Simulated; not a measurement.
**TaRu: moving Ru off its site**

TaRu, P4/mmm, a = 3.053 Å, c = 3.389 Å (as given, not relaxed at this level: -5.2 GPa). The structure is a COD entry; whether it is the stable form wasn't checked. The program: PBEsol, PAW, 420 eV, Γ-centred 16×16×14 mesh on 2 atoms, Gaussian smearing 0.15 eV; no spin polarisation.

```
CELL_PARAMETERS angstrom
3.05300 0.00000 0.00000
0.00000 3.05300 0.00000
0.00000 0.00000 3.38900
ATOMIC_POSITIONS crystal
Ta 0.50000 0.50000 0.50000
Ru 0.00000 0.00000 0.00000
```

Atom 2 (Ru) moves by x along the unit vector (0.577, 0.577, 0.577), with its periodic images; all else is held. y is the free energy of the cell over the start, F the force along the path summed over the moved atoms. Symmetry makes y even in x.

| x (Å) | y (meV) | F (eV/Å) |
| --- | --- | --- |
| -0.1000 | 24.52 | 0.50 |
| -0.0500 | 6.06 | 0.24 |
| 0.0000 | 0.00 | 0.00 |
| 0.0125 | 0.38 | -0.06 |
| 0.0250 | 1.51 | -0.12 |
| 0.0375 | 3.41 | -0.18 |
| 0.0625 | 9.49 | -0.31 |
| 0.0750 | 13.70 | -0.37 |
| 0.0875 | ? | ? |

Q: Fit y = c2 x² + c4 x⁴ to the energies of the other rows, give the force constant, and predict energy and force of the missing row.

A: Least squares on the rows shown. y = 2415.2 x² + 3672.0 x⁴. The force constant is 2 c2 = 4.83 eV/Å², for the cell as given, at -5.2 GPa (for all images moving together, not for a lone atom). The force −dy/dx at the missing row is -0.43 eV/Å (computed -0.43). At x = 0.0875 the fit asked for gives 18.71 meV. The run gave 18.70 meV, so the fit is 0.01 meV too high, a small miss on the scale of the series.

Spin–orbit coupling is left out, which can shift energies with elements as heavy as these.

Run times: 9 of the runs behind this (PBEsol single point; inputs of 2 atoms) took 11 to 74 s of wall time each (median 71 s), on one thread of Arm Neoverse V2 or Intel Xeon at 2.5 GHz (Skylake/Cascade Lake). Launch command: `dft run input.yaml --threads 1 --pin off --max-ram 2560MiB --backend cpu --events-out ev --progress --plain --runs-dir out`. The hosts were shared, so the times are rough. The program was a development build.
